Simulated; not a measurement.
Method: PBE, scalar-relativistic; collinear spin; PAW, 420 eV, Γ-centred 12×12×12 mesh, 0.05 eV Gaussian smearing; PAW files: the program's generated set soft_2.

The calculation on XNi2B2C, where X is one element, gave:

* Space group: I4/mmm (No. 139)
* Conventional cell: a = 3.698 Å, b = 3.698 Å, c = 10.153 Å, α = 90.00°, β = 90.00°, γ = 90.00°
* Volume: 11.57 Å³/atom
* Band gap: zero (metallic)
* Density of states at the Fermi level: 0.60 states/(eV·atom)
* Magnetic state: non-magnetic
* Site spin moments: none
* Bader charges: B 0.39; C -2.36; Ni -0.17; X 1.91 e
* f electrons (orthogonalised atomic orbitals): X 0.65
* Formation energy from the elements (0 K, uncorrected): -0.49 eV/atom
* Bulk modulus (Birch–Murnaghan): 192 GPa
* Pressure derivative B0′: 4.3

Sites: B on 4e, C on 2a, Ni on 4d, X on 2b.

Q: Which element is X?
A. Th
B. Pa
C. Ra
D. Ac

A: A. X is Th, so the compound is ThNi2B2C.

The chain of runs began from a structure of the Materials Project database, expanded in volume; all values here are this work's own. Such entries can be computed or ordered models and not known phases.

Spin–orbit coupling, which matters for such heavy elements, is left out.

Timing: 8 of the runs behind this (inputs of 6 atoms) took 54 to 71 s of wall time each (median 59 s), on 4 threads of Arm Neoverse V2. Launch command: `dft run input.yaml --threads 4 --pin off --max-ram 6144MiB --backend cpu --events-out ev --progress --plain --runs-dir out`. The hosts were shared, so the times are rough. The program was a development build.
